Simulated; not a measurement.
**Cs3BiCl6 in 5 trial structures**

Cs3BiCl6 was placed in 5 structures, taken from a database of computed structures, borrowed from other compounds or built from prototypes, and relaxed with PBEsol and then r2SCAN+rVV10, symmetry kept. Energies are static, from a final single point; gaps are the least over its mesh and special points. Computed values for non-magnetic cells; some structures come from databases, others from prototypes and may be hypothetical.

| start | ends in | volume (Å³/atom) | energy, r2SCAN+rVV10 (meV/atom) | gap, r2SCAN+rVV10 (eV) | shaken (PBEsol) |
| --- | --- | --- | --- | --- | --- |
| Sm3AuO6 type (No. 2) | C2/m | 34.28 | 64 | 2.02 | not tested |
| Cs3YF6 type (No. 139) | I4/mmm | 43.53 | 102 | 3.51 | not tested |
| Na3YCl6 type (No. 148) | R-3 | 38.51 | 0 | 4.52 | not tested |
| database cell Fm-3m (10 atoms) | Fm-3m | 40.55 | 50 | 4.37 | not tested |
| Na3GdBr6 type (No. 146) | R-3 | 38.46 | 0 | 4.52 | not tested |

Energies count from the lowest cell; the last column tells what a randomly displaced small cell does when relaxed without symmetry, which tests only the distortions that fit it.

Of the symmetric cells the lowest is the one started from Na3GdBr6 type (No. 146), which ends in R-3 (No. 148), 50 meV an atom below the next (database cell Fm-3m (10 atoms)). Other structures, not tried here, could lie lower.

The start from Na3YCl6 type (No. 148) relaxes into the same structure as Na3GdBr6 type (No. 146).

The cells in order of energy (the first three):
- Na3GdBr6 type (No. 146): R-3, 38.46 Å³ an atom. Cs is surrounded by 6 Cl at 3.45–3.63 Å; Cs is surrounded by 6 Cl at 3.33 Å; Bi is surrounded by 6 Cl at 2.71 Å; Cl is surrounded by 1 Bi at 2.71 Å and 3 Cs at 3.33–3.63 Å.
- database cell Fm-3m (10 atoms): Fm-3m, 40.55 Å³ an atom. Around Cs lie 12 Cl at 4.16 Å; around Cs lie 6 Cl at 3.18 Å; around Bi lie 6 Cl at 2.69 Å; around Cl lie 1 Bi at 2.69 Å and 5 Cs at 3.18–4.16 Å.
- Sm3AuO6 type (No. 2): C2/m, 34.28 Å³ an atom. Cs has 8 Cl at 3.32–3.73 Å; Cs has 6 Cl at 3.37–3.67 Å; Bi has 6 Cl at 2.67–2.79 Å; Cl has 1 Bi at 2.67 Å and 3 Cs at 3.63–3.73 Å; Cl has 5 Cs at 3.32–3.37 Å; Cl has 2 Bi at 2.79 Å and 3 Cs at 3.67–3.72 Å.

The lowest symmetric cell:
```xyz
10
Lattice="4.2543 2.4562 6.1343 -4.2543 2.4562 6.1343 0.0000 -4.9125 6.1343" Properties=species:S:1:pos:R:3 pbc="T T T"
Cs    0.0000    0.0000   13.7793
Cs    0.0000    0.0000    9.0088
Cs    0.0000    0.0000    4.2362
Bi    0.0000    0.0000   18.2095
Cl   -0.8279    2.8526   10.5172
Cl   -2.0565   -2.1433   10.5172
Cl    2.8844   -0.7093   10.5172
Cl   -2.8837    0.7091    7.4983
Cl    2.0560    2.1428    7.4983
Cl    0.8277   -2.8519    7.4983
```

Spin-orbit coupling is left out; in compounds of Pb, Bi, Tl or Hg it can lower a gap by up to about 1 eV, split its edges or invert the bands.

Wall time of the runs with 10 atoms in the input: r2SCAN+rVV10 single point (5 runs), 39 to 76 s each; PBEsol relaxation (5 runs), 48 s to 2.2 min each; r2SCAN+rVV10 relaxation (5 runs), 1.8 to 5.9 min each. They ran on 4 threads of various AMD EPYC, Arm Neoverse and Intel Xeon processors. Launch command: `dft run input.yaml --threads 4 --pin off --max-ram 4608MiB --backend cpu --events-out ev --progress --plain --runs-dir out`. This isn't a like-for-like benchmark. The hosts were shared, so the times are rough. The program was a development build.
